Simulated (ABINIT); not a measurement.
Write the native input for ABINIT 10.8.3 (patched build) that does the following.

```
Task                : equation of state
Functional          : LDA
Potentials or basis : JTH PAW LDA v2.0
Cutoff              : 626 eV
k mesh              : 7 × 7 × 7
Occupations         : fermi-dirac, width 0.05 eV
Spin                : no spin polarisation
Fine-grid cutoff    : 1224.51 eV
```

Crystal: SrNbO3.

```
Nb Sr O
1.0
     4.06969    0.00000    0.00000
     0.00000    4.06969    0.00000
     0.00000    0.00000    4.06969
Nb Sr O
1 1 3
Direct
  0.00000 0.00000 0.00000
  0.50000 0.50000 0.50000
  0.50000 0.00000 0.00000
  0.00000 0.00000 0.50000
  0.00000 0.50000 0.00000
```

The cell comes from a database or a generator and needn't be the stable form of this composition.

These files were run (other wordings do the same):

run.abi

```
ndtset 7
getwfk -1
scalecart1 3*0.9795861087
scalecart2 3*0.9864848297
scalecart3 3*0.9932883884
scalecart4 3*1.0000000000
scalecart5 3*1.0066227096
scalecart6 3*1.0131594038
scalecart7 3*1.0196128224

pp_dirpath "./"
pseudos "Nb.LDA_PW-JTH.xml, Sr.LDA_PW-JTH.xml, O.LDA_PW-JTH.xml"

acell 3*1.0
rprim
     7.6905990524     0.0000000000     0.0000000000
     0.0000000000     7.6905990524     0.0000000000
     0.0000000000     0.0000000000     7.6905990524
ntypat 3
znucl 41 38 8
natom 5
typat 1 2 3 3 3
xred
     0.0000000000     0.0000000000     0.0000000000
     0.5000000000     0.5000000000     0.5000000000
     0.5000000000     0.0000000000     0.0000000000
     0.0000000000     0.0000000000     0.5000000000
     0.0000000000     0.5000000000     0.0000000000

ecut 23.0
pawecutdg 45.0

kptopt 1
ngkpt 7 7 7
nshiftk 1
shiftk 0.0 0.0 0.0

ixc 7

nband 25
occopt 3
tsmear 0.00183747

nstep 100
tolvrs 1.0e-9

iomode 3
prtwf 1
prtden 0
prteig 0
prtebands 0
```

Potentials or basis: JTH PAW LDA v2.0.

Command:

```sh
$ abinit run.abi > log 2>&1
```

It gave:

| Item | Value |
| --- | --- |
| Equilibrium volume | 12.63 Å³/atom (rough: see the caveat) |
| Bulk modulus | 204 GPa (rough) |

Caveat: pressures at fixed basis lie under the slope of the energies; the minimum lies near or beyond the end of the volumes run.

Wall time 5.6 min on 1 thread of Intel(R) Xeon(R) Platinum 8259CL CPU @ 2.50GHz (Skylake/Cascade Lake), with other jobs on the host, peak memory 0.16 GiB.
